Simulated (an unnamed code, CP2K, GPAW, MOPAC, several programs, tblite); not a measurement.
**What each method gives for FeP2 (Pnnm)**

FeP2 (Pnnm) from a database of computed structures, relaxed with r2SCAN in the unnamed code, was computed with several methods. The symmetry is Pnnm (No. 58, orthorhombic); conventional cell a = 4.929 Å, b = 5.633 Å, c = 2.717 Å, 12.57 Å³ an atom. Fe is surrounded by 6 P at 2.24 Å; P is surrounded by 3 Fe at 2.24 Å and 1 P at 2.24 Å. No spin polarisation and no zero-point or thermal motion.

```cif
data_structure
_symmetry_space_group_name_H-M 'Pnnm'
_symmetry_Int_Tables_number 58
_cell_length_a 4.9285
_cell_length_b 5.6334
_cell_length_c 2.7171
_cell_angle_alpha 90.000
_cell_angle_beta 90.000
_cell_angle_gamma 90.000
_cell_volume 75.44
loop_
_atom_site_label
_atom_site_type_symbol
_atom_site_symmetry_multiplicity
_atom_site_Wyckoff_symbol
_atom_site_fract_x
_atom_site_fract_y
_atom_site_fract_z
_atom_site_occupancy
Fe1 Fe 2 a 0.50000 0.50000 0.50000 1
P1 P 4 g 0.32868 0.86922 0.50000 1
```

Gaps and times are for a single point on this cell; volume and bulk modulus come from each method's own relaxation or energy curve at fixed shape, which is too stiff where a cell has free coordinates or axes. Times are rough, from shared hosts (Arm Neoverse V1), and each method has its own mesh and cell size. A dagger marks a closed or tiny gap in a crystal that DFT finds insulating: a failure of the method or a wrong SCF state. A double dagger marks a value from a curve with shape and coordinates held. PM7 (MOPAC), GFN1-xTB (tblite), GFN2-xTB (tblite) treat a cluster of cells at its zone centre, which samples few k points: where these miss a band edge, the gap comes out too large for that reason alone. Gaps from k meshes are read at a limited set of points (mesh, symmetry points, PBE's band edges), so each method's own least gap may be somewhat smaller. xTB and the PM methods were fitted mostly to molecules, and can miss a solid's gap by electronvolts. Minimal bases can be far off for gaps. The open d shell was run without spin, which may not be the ground state of these methods, hybrids least of all. GLLB-SC's gap includes the derivative discontinuity. d marks a direct gap, i an indirect one (no mark: not told apart), a dash a value that wasn't computed or didn't pass its checks.

```
                          method              kind  gap (eV)  own volume (Å³/atom)  bulk modulus (GPa)  atoms computed  processor time
light PBE (260 eV, its own mesh)  light plane-wave    0.36 i                     –                   –               6           1.9 s
                             PBE         semilocal    0.41 i                 12.70                185‡               6            13 s
               GFN1-xTB (tblite)     tight binding     0.16†                12.51‡                178‡              96
                  PBE/SZV (CP2K)       small basis    0.21 i                     –                   –               6
                          r2SCAN         semilocal    0.67 i                 12.57                194‡               6            31 s
               GFN2-xTB (tblite)     tight binding     0.06†                     –                   –              96
                 PBE/DZVP (CP2K)       small basis    0.41 i                12.80‡                182‡               6
                  GLLB-SC (GPAW)   model potential      0.90                     –                   –               6
                     PM7 (MOPAC)    semi-empirical      4.17                     –                   –              96
```

Volumes against r2SCAN's: PBE +1.0 %.
